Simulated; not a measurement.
A (100) slab of InAs (F-43m (No. 216)), 7 planes, outer planes In (top) and In (bottom), with 7 atoms (In4As3) in a surface cell of A = 19.138 Å², as cut from the bulk:

```yaml
crystal:
  lattice:
    - [4.37470, 0.00000, 0.00000]
    - [0.00000, 4.37470, 0.00000]
    - [0.00000, 0.00000, 24.28014]
  atoms:
    - { symbol: In, position: [0.50000, 0.50000, 0.30889] }
    - { symbol: As, position: [0.50000, 0.00000, 0.37260] }
    - { symbol: In, position: [0.00000, 0.00000, 0.43630] }
    - { symbol: As, position: [0.00000, 0.50000, 0.50000] }
    - { symbol: In, position: [0.50000, 0.50000, 0.56370] }
    - { symbol: As, position: [0.50000, 0.00000, 0.62740] }
    - { symbol: In, position: [0.00000, 0.00000, 0.69111] }
```

These are results of DFT PBE, scalar-relativistic, plane waves, PAW, not measurements. Cutoff 420 eV; k points 8×8×1 on the computed 7-atom cell (Γ-centred); Gaussian smearing, width 0.10 eV; no spin polarisation.

The relaxed slab holds 3 formula units of InAs and 1 further In. Against those formula units in the bulk and the further In in its standard state it lies 2.172 eV higher. The formation energy of InAs from the standard states is -0.487 eV a formula unit (uncorrected, no zero-point or thermal terms).

Problem. Over what range can the chemical potential of In vary, and what is the surface energy at both ends?

Solution. In contact with the bulk, μ(In) + μ(As) is fixed. With Δμ counted from the standard states, Δμ(In) ≤ 0 keeps elemental In from forming, and Δμ(As) ≤ 0 requires Δμ(In) ≥ ΔH = -0.487 eV. Other compounds of In and As can narrow this range. Then γ, the mean of both faces, = [2.172 eV − 1.00·Δμ(In)]/(2A). At the In-rich end (Δμ = 0): 2.172/(2 × 19.138) × 16.02 = 0.91 J/m². At the In-poor end: (2.172 + 0.487)/(2 × 19.138) × 16.02 = 1.11 J/m².

Problem. How does its energy depend on growth conditions?

Solution. It carries an excess of In, so its energy falls by 0.42 J/m² for each eV that μ(In) rises: In-rich conditions lower it; whether it appears depends on the other terminations.

The In-terminated face costs 0.91 J/m² at the In-rich limit and 1.11 J/m² at the In-poor limit. The spread is modest because InAs has a small formation energy, which leaves μ(In) little room to vary. The slope itself reflects only the slab's excess In, not the strength of the surface bonds.

The cost that remains even under In-rich conditions probably comes mainly from the broken In–As bonds. On this polar face, cutting them leaves In dangling orbitals partly filled, whereas a favourable III–V surface empties the cation dangling states and fills those of the anion. Real InAs(100) gets there by reconstructing, with dimers and missing atoms in larger surface cells. The small cell used here makes all In atoms within a face equivalent by translation, so they can't pair up or redistribute charge among inequivalent sites. The energies therefore describe the unreconstructed termination and are probably upper estimates for an In-rich surface free to reconstruct; they don't establish the equilibrium structure of the face.

Cost: 6 of the runs behind this needed 16 s to 3 min of wall time each (median 47 s), on one thread of various AMD EPYC, Arm Neoverse and Intel Xeon processors (where recorded). Among them: PBE single point (2 runs, 2 to 7 atoms), 25 to 64 s each; PBE cell relaxation (2 atoms), 2.1 min; PBE relaxation (7 atoms), 3 min. Launch command of the longest: `dft run input.yaml --threads 1 --pin off --max-ram 2560MiB --backend cpu --events-out ev --progress --plain --runs-dir out`. The times give a sense of scale, and aren't a controlled comparison. Some hosts were shared, and the program was a development build.
